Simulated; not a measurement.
Sensitivity of the gradients in BaAl₂Te₄ to the input

This input was run with an electronic-structure code:

```yaml
crystal:
  lattice:
    - [8.516, 0.0, 0.0]
    - [0.0, 8.516, 0.0]
    - [0.0, 0.0, 6.713]
  atoms:
    - { symbol: Ba, position: [0.0, 0.0, 0.0] }
    - { symbol: Ba, position: [0.5, 0.5, 0.0] }
    - { symbol: Al, position: [0.5, 0.0, 0.0] }
    - { symbol: Al, position: [0.0, 0.5, 0.0] }
    - { symbol: Al, position: [0.5, 0.0, 0.5] }
    - { symbol: Al, position: [0.0, 0.5, 0.5] }
    - { symbol: Te, position: [0.6699778183, 0.8300221817, 0.7485094454] }
    - { symbol: Te, position: [0.1699778183, 0.6699778183, 0.7485094454] }
    - { symbol: Te, position: [0.3300221817, 0.1699778183, 0.7485094454] }
    - { symbol: Te, position: [0.8300221817, 0.3300221817, 0.7485094454] }
    - { symbol: Te, position: [0.6699778183, 0.1699778183, 0.2514905546] }
    - { symbol: Te, position: [0.1699778183, 0.3300221817, 0.2514905546] }
    - { symbol: Te, position: [0.3300221817, 0.8300221817, 0.2514905546] }
    - { symbol: Te, position: [0.8300221817, 0.6699778183, 0.2514905546] }
kpoints:
  mp_grid: { grid: [3, 3, 3] }
scf:
  occupations: { method: fermi_dirac, width: 0.02 }
hamiltonian:
  xc: pbe
  pseudopotentials: { kind: paw }
output:
  forces: true
  stress: true
  populations: true
  efg:
    quadrupole_moments_barn: { Ba: 0.236, Al: 0.1466 }
    contact_densities: true
```

It converged. Of its output the block on the nuclei alone is shown, without the SCF iterations, energies, forces and stress (one atom of each set):

```
--- PAW observables at the nuclei: V_zz in 10²¹ V/m², potentials from the cell's mean, atoms counted from 1 ---
  atom   1  Ba V_zz =    +4.299064   η = 0.0000   by run symmetry: allowed   C_q = +24.5324 MHz
            electrostatic potential = -9620.470888 V   contact ρ = 2065460.184492 e/Å³
  atom   3  Al V_zz =    -0.257558   η = 0.0000   by run symmetry: allowed   C_q = -0.9130 MHz
            electrostatic potential = -1227.682258 V   contact ρ = 10085.247856 e/Å³
  atom   5  Al V_zz =    -0.223720   η = 0.0000   by run symmetry: allowed   C_q = -0.7930 MHz
            electrostatic potential = -1227.545106 V   contact ρ = 10085.422604 e/Å³
  atom   7  Te V_zz =   -27.114047   η = 0.3454   by run symmetry: allowed
            electrostatic potential = -8646.006799 V   contact ρ = 1468720.798025 e/Å³
```

(1) Can these gradients be trusted, and how do they compare with a run on standard settings?

## Answers

(1) They agree with the standard run. Against the standard input the change is `kpoints.mp_grid.grid`: [4, 4, 4] → [3, 3, 3]. A site carries the number of its first atom; V_zz in 10²¹ V/m².

```
site  atom  V_zz standard  η standard  V_zz here  η here
  Ba     1           4.28        0.00       4.30    0.00
 Al3     3          -0.26        0.00      -0.26    0.00
 Al5     5          -0.22        0.00      -0.22    0.00
  Te     7          -27.1        0.34      -27.1    0.35
```

No V_zz moves by more than 0.03. In per cent, |V_zz| changes by +1 on Ba, 0 on Te (all sites that start above 0.5). In the changed run the k-mesh is coarser than the standard one, yet the gradients stay close to the reference.

On the reference run: Without spin–orbit coupling the gradients at and beside Te can be off by some per cent, at some sites by more.

Time and hardware: of two timed runs behind this (inputs of 14 atoms), the shorter took 27 s of wall time and the longer 3.6 min, on one thread of Arm Neoverse V1. Launch command: `dft run input.yaml --threads 1 --pin off --max-ram 3072MiB --backend cpu --events-out ev --progress --plain --runs-dir out`. The hosts were shared, and the program was a development build.
